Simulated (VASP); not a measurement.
# BaAs2Pd2 (P4/mmm) in VASP: single point with PBE

Aim: the single point of BaAs2Pd2 with PBE.

All numbers are computed with VASP 6.6.1; they aren't measurements. Logs are shortened: lines on timing, memory, paths and dates and some standing lists are left out, and cuts for length are marked.

**1. The crystal as given**

It takes space group P4/mmm (No. 123, tetragonal). The conventional cell has a = 4.409 Å, b = 4.409 Å, c = 5.818 Å, α = 90.00°, β = 90.00°, γ = 90.00°. Ba (site symmetry 4/mmm) is surrounded by 8 As at 3.49 Å and 8 Pd at 3.65 Å. As (site symmetry 4mm) has 4 Pd at 2.58 Å and 1 As at 2.67 Å as nearest neighbours. Pd (site symmetry mmm) is surrounded by 4 As at 2.58 Å.

The cell is a database's computed one.

**2. Single point, PBE**

INCAR

```
SYSTEM = BaAs2Pd2
PREC = Accurate
ENCUT = 520
EDIFF = 1E-6
ISMEAR = 0
SIGMA = 0.05
LREAL = .False.
LASPH = .True.
NELM = 100
ALGO = Fast
ISIF = 2
LWAVE = .False.
LCHARG = .False.
GGA = PE
NBANDS = 28
```

KPOINTS

```
regular mesh
0
Gamma
  10 10 8
  0 0 0
```

POSCAR

```
BaAs2Pd2
1.0
    4.4087691822      0.0000000000      0.0000000000
    0.0000000000      4.4087691822      0.0000000000
    0.0000000000      0.0000000000      5.8175429880
Ba As Pd
1 2 2
Direct
    0.0000000000      0.0000000000      0.0000000000
    0.5000000000      0.5000000000      0.7297229766
    0.5000000000      0.5000000000      0.2702770234
    0.5000000000      0.0000000000      0.5000000000
    0.0000000000      0.5000000000      0.5000000000
```

Potentials or basis: VASP PAW PBE potentials, release 64 (Ba_sv, As, Pd).

Started as:

```console
> cat potpaw_PBE.64/Ba_sv/POTCAR potpaw_PBE.64/As/POTCAR potpaw_PBE.64/Pd/POTCAR > POTCAR
> mpirun -np 1 vasp_std > vasp.out
```

OUTCAR:

```text
SYSTEM = BaAs2Pd2
   PREC = Accurate
   ENCUT = 520
   EDIFF = 1E-6
   ISMEAR = 0
   LREAL = .False.
   LASPH = .True.
   NELM = 100
   ISIF = 2
   GGA = PE

 ion  position               nearest neighbor table
   1  0.000  0.000  0.000-   2 3.49   3 3.49   2 3.49   3 3.49   2 3.49   3 3.49   2 3.49   3 3.49
                             5 3.65   5 3.65   4 3.65   5 3.65   4 3.65   4 3.65   4 3.65   5 3.65
   2  0.500  0.500  0.730-   4 2.58   5 2.58   4 2.58   5 2.58   3 2.67   1 3.49   1 3.49   1 3.49
                             1 3.49
   3  0.500  0.500  0.270-   4 2.58   5 2.58   4 2.58   5 2.58   2 2.67   1 3.49   1 3.49   1 3.49
                             1 3.49
   4  0.500  0.000  0.500-   2 2.58   3 2.58   2 2.58   3 2.58   5 3.12   5 3.12   5 3.12   5 3.12
                             1 3.65   1 3.65   1 3.65   1 3.65
   5  0.000  0.500  0.500-   2 2.58   3 2.58   2 2.58   3 2.58   4 3.12   4 3.12   4 3.12   4 3.12
                             1 3.65   1 3.65   1 3.65   1 3.65

  LATTYP: Found a simple tetragonal cell.
 ALAT       =     4.4087691822
 C/A-ratio  =     1.3195390250

  Lattice vectors:

 A1 = (   4.4087691822,   0.0000000000,   0.0000000000)
 A2 = (   0.0000000000,   4.4087691822,   0.0000000000)
 A3 = (   0.0000000000,   0.0000000000,   5.8175429880)

Analysis of symmetry for initial positions (statically):
=====================================================================
 Subroutine PRICEL returns:
 Original cell was already a primitive cell.

 Routine SETGRP: Setting up the symmetry group for a
 simple tetragonal supercell.

 Subroutine GETGRP returns: Found 16 space group operations
 (whereof 16 operations were pure point group operations)
 out of a pool of 16 trial point group operations.

The static configuration has the point symmetry D_4h.

Analysis of symmetry for dynamics (positions and initial velocities):
=====================================================================
 Subroutine PRICEL returns:
 Original cell was already a primitive cell.

 Routine SETGRP: Setting up the symmetry group for a
 simple tetragonal supercell.

 Subroutine GETGRP returns: Found 16 space group operations
 (whereof 16 operations were pure point group operations)
 out of a pool of 16 trial point group operations.

The dynamic configuration has the point symmetry D_4h.

 Subroutine INISYM returns: Found 16 space group operations
 (whereof 16 operations are pure point group operations),
 and found     1 'primitive' translations

----------------------------------------------------------------------------------------

                                     Primitive cell
[... 104 lines left out ...]
   ISYM   =      2    0-nonsym 1-usesym 2-fastsym
   POTIM  = 0.5000    time-step for ionic-motion
   TEBEG  =    0.0;   TEEND  =   0.0 temperature during run
   PSTRESS=    0.0 pullay stress
   NELECT =      40.0000    total number of electrons
   NUPDOWN=      -1.0000    fix difference up-down
   EMIN   =  10.00;   EMAX   =-10.00  energy-range for DOS
   EFERMI =   0.00;   METHOD = LEGACY
   ISMEAR =     0;   SIGMA  =   0.05  broadening in eV -4-tet -1-fermi 0-gaus
   EFERMI_NEDOS =   21; number of points for ismear=-14 and -15
   IALGO  =     68    algorithm
   IMIX   =      4    mixing-type and parameters
     AMIX     =   0.40;   BMIX     =  1.00
     AMIX_MAG =   1.60;   BMIX_MAG =  1.00
  volume/ion in A,a.u.               =      22.62       152.62
  Fermi-wavevector in a.u.,A,eV,Ry     =   1.157808  2.187941 18.238888  1.340520
  Thomas-Fermi vector in A             =   2.294416
   LORBIT       =      0    0 simple, 1 ext, 2 COOP (PROOUT), +10 PAW based schemes
   GGA     = PE    functional components
   LHFCALC =     F    Hartree Fock is set to
   AEXX    =    0.0000 exact exchange contribution
   IVDW    =     0    specifies the selected vdW correction
   LEPSILON=     F    determine dielectric tensor
   LRPA    =     F    only Hartree local field effects (RPA)
 non-spin polarized calculation
 RMM-DIIS sequential band-by-band and
 Gauss-broadening in eV      SIGMA  =   0.05
  energy-cutoff  :      520.00
  volume of cell :      113.08
 maximum number of plane-waves:      3076
 NGX is ok and might be reduce to    36
   NGX = 17   NGY = 17   NGZ = 21

 number of electron      40.0000004 magnetization

 Free energy of the ion-electron system (eV)
  ---------------------------------------------------
  ext. energy  EPLUGINS =         0.00000000
  ---------------------------------------------------
  free energy    TOTEN  =       -25.45017368 eV

  energy without entropy =      -25.44762884  energy(sigma->0) =      -25.44890126

 E-fermi :   5.4701     XC(G=0): -10.4038

 val. band max:        5.4648789300   @ k =   0.5000   0.0000   0.5000
 cond. band min:       5.4870244784   @ k =   0.2000   0.2000   0.5000
 fundamental gap:      0.0221455483
 Fermi energy:         5.4700526279

 k-point     1 :       0.0000    0.0000    0.0000
  band No.  band energies     occupation
      1     -22.2599      2.00000
      2      -7.5701      2.00000
      3      -7.4381      2.00000
      4      -7.4381      2.00000
      5      -7.1971      2.00000
      6      -3.6135      2.00000
[... 733 lines left out ...]
     27       9.7245      0.00000
     28      10.7268      0.00000

 [... further k-points ...]

------------------------ aborting loop because EDIFF is reached ----------------------------------------

  FORCE on cell =-STRESS in cart. coord.  units (eV):
  Direction    XX          YY          ZZ          XY          YZ          ZX
  --------------------------------------------------------------------------------------
  -------------------------------------------------------------------------------------
  Total        0.3036321      0.3036321      0.2538207      0.0000000      0.0000000     -0.0000000
  in kB        4.3021343      4.3021343      3.5963612      0.0000000      0.0000000     -0.0000000
  external PRESSURE =       4.0668766 kB  Pullay stress =       0.0000000 kB

 VOLUME and BASIS-vectors are now :
 -----------------------------------------------------------------------------
  energy-cutoff  :      520.00
  volume of cell :      113.08
      direct lattice vectors                 reciprocal lattice vectors
     4.408769182  0.000000000  0.000000000     0.226820675  0.000000000  0.000000000
     0.000000000  4.408769182  0.000000000     0.000000000  0.226820675  0.000000000
     0.000000000  0.000000000  5.817542988     0.000000000  0.000000000  0.171893874

 POSITION                                       TOTAL-FORCE (eV/Angst)
 -----------------------------------------------------------------------------------
      0.00000      0.00000      0.00000         0.000000     -0.000000      0.000000
      2.20438      2.20438      4.24519        -0.000000      0.000000      0.018238
      2.20438      2.20438      1.57235         0.000000     -0.000000     -0.018238
      2.20438      0.00000      2.90877         0.000000     -0.000000      0.000000
      0.00000      2.20438      2.90877         0.000000     -0.000000      0.000000
 -----------------------------------------------------------------------------------
    total drift:                                0.000000     -0.000000      0.000000

  FREE ENERGIE OF THE ION-ELECTRON SYSTEM (eV)
  ---------------------------------------------------
  free  energy   TOTEN  =       -25.4501736818 eV

  energy  without entropy=      -25.4476288419  energy(sigma->0) =      -25.44890126
```

OSZICAR:

```text
N       E                     dE             d eps       ncg     rms          rms(c)
DAV:   1     0.228613742598E+03    0.22861E+03   -0.18425E+04  5880   0.130E+03
DAV:   2    -0.118990860384E+02   -0.24051E+03   -0.23056E+03  6700   0.257E+02
DAV:   3    -0.256407264770E+02   -0.13742E+02   -0.13559E+02  7644   0.581E+01
DAV:   4    -0.259230088398E+02   -0.28228E+00   -0.28162E+00  8020   0.769E+00
DAV:   5    -0.259278632787E+02   -0.48544E-02   -0.48538E-02  7680   0.896E-01    0.989E+00
RMM:   6    -0.256431683548E+02    0.28469E+00   -0.26010E+00  5914   0.816E+00    0.567E+00
RMM:   7    -0.254733267346E+02    0.16984E+00   -0.40023E-01  6134   0.363E+00    0.332E+00
RMM:   8    -0.254531493086E+02    0.20177E-01   -0.87373E-02  6654   0.145E+00    0.459E-01
RMM:   9    -0.254496407449E+02    0.35086E-02   -0.15168E-02  7389   0.619E-01    0.191E-01
RMM:  10    -0.254499886564E+02   -0.34791E-03   -0.43541E-03  7980   0.287E-01    0.777E-02
RMM:  11    -0.254501476532E+02   -0.15900E-03   -0.90179E-04  8889   0.132E-01    0.402E-02
RMM:  12    -0.254501679891E+02   -0.20336E-04   -0.19343E-04  9038   0.630E-02    0.903E-03
RMM:  13    -0.254501723369E+02   -0.43478E-05   -0.54491E-05  9223   0.301E-02    0.653E-03
RMM:  14    -0.254501732539E+02   -0.91698E-06   -0.14381E-05  8150   0.163E-02    0.125E-03
RMM:  15    -0.254501736818E+02   -0.42789E-06   -0.51897E-06  5912   0.760E-03
   1 F= -.25450174E+02 E0= -.25448901E+02  d E =-.254484E-02
```

Wall time 3.8 min (1 thread of AMD EPYC 9R45 (Zen 5), shared host); peak memory 0.46 GiB.

What came out:

```yaml
Free_energy: -25.4502 eV
Pressure: 0.4 GPa
Largest_force: 0.018 eV/Å
Band_gap_on_the_k_mesh: none (metal or under the smearing width)
```

Forces on the atoms (eV/Å):
```
Ba   0.000  0.000  0.000
As   0.000  0.000  0.018
As   0.000  0.000 -0.018
Pd   0.000  0.000  0.000
Pd   0.000  0.000  0.000
```

Levels at points of the mesh, in eV from the Fermi level:
| k point | band 17 | band 18 | band 19 | band 20 | band 21 | band 22 | band 23 | band 24 |
| --- | --- | --- | --- | --- | --- | --- | --- | --- |
| (0.00, 0.00, 0.00) | -1.84 | -1.64 | -0.78 | 1.29 | 2.41 | 2.41 | 2.44 | 4.08 |
| (0.50, 0.00, 0.00) | -2.00 | -1.40 | -0.78 | -0.57 | 1.32 | 2.77 | 2.83 | 3.09 |
| (0.50, 0.50, 0.00) | -2.17 | -1.64 | -1.55 | -0.10 | -0.10 | -0.08 | 4.91 | 4.91 |
| (0.00, 0.00, 0.50) | -1.62 | -0.85 | -0.78 | -0.12 | 0.67 | 1.99 | 1.99 | 2.73 |
| (0.50, 0.00, 0.50) | -1.80 | -1.65 | -0.16 | -0.01 | 0.70 | 1.12 | 2.16 | 3.25 |
| (0.50, 0.50, 0.50) | -1.82 | -1.56 | -1.47 | -0.17 | -0.17 | 1.22 | 1.84 | 4.89 |
